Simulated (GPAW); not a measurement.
The system is Na3N.

```
Na N
1.0
     4.48495    0.00000    0.00000
    -2.24248    3.88408    0.00000
     0.00000    0.00000    4.75924
Na N
3 1
Direct
  0.00000 0.00000 0.50000
  0.66667 0.33333 0.00000
  0.33333 0.66667 0.00000
  0.00000 0.00000 0.00000
```

The cell comes from a database or a generator and needn't be the stable form of this composition.

* Program: GPAW 26.7.0
* Task: single point
* Functional: PBE
* Potentials or basis: GPAW PAW data sets (gpaw-data 1.2.1)
* Cutoff: 800 eV
* Basis: pw
* k mesh: 7 × 7 × 6
* Occupations: fermi-dirac, width 0.05 eV
* Spin: no spin polarisation

On this cell: pressure -0.2 GPa; largest force under 0.003 eV/Å; band gap on the k mesh none (metal or under the smearing width).

The same run follows on a disturbed copy (atoms moved at random, drawn with an rms of 0.05 Å):

```
Na N
1.0
     4.48495    0.00000    0.00000
    -2.24248    3.88408    0.00000
     0.00000    0.00000    4.75924
Na N
3 1
Direct
  0.01302 0.00718 0.50450
  0.66122 0.33405 0.00307
  0.33143 0.66521 0.99961
  0.00952 0.00796 0.00788
```

**Question.** What changes?

**Answer.** The energy (extrapolated to zero smearing) moves by +1.6 meV/atom; pressure -0.2 GPa; largest force 0.149 eV/Å; band gap on the k mesh none (metal or under the smearing width).

Forces in eV/Å, atoms in the order of the input:
```
Na  -0.051 -0.022  0.031
Na   0.123  0.020  0.047
Na  -0.006  0.064  0.040
N   -0.065 -0.062 -0.119
```

Stress tensor (GPa, compression positive):
```
-0.18 -0.12  0.00
-0.12 -0.30  0.00
 0.00  0.00 -0.16
```

Time and hardware: of two timed runs behind this (PBE single point; inputs of 4 atoms), the shorter took 42 s of wall time and the longer 4.8 min, on one thread of AMD EPYC 7B13 (Zen 3) or Arm Neoverse V1. The hosts were shared with other jobs.
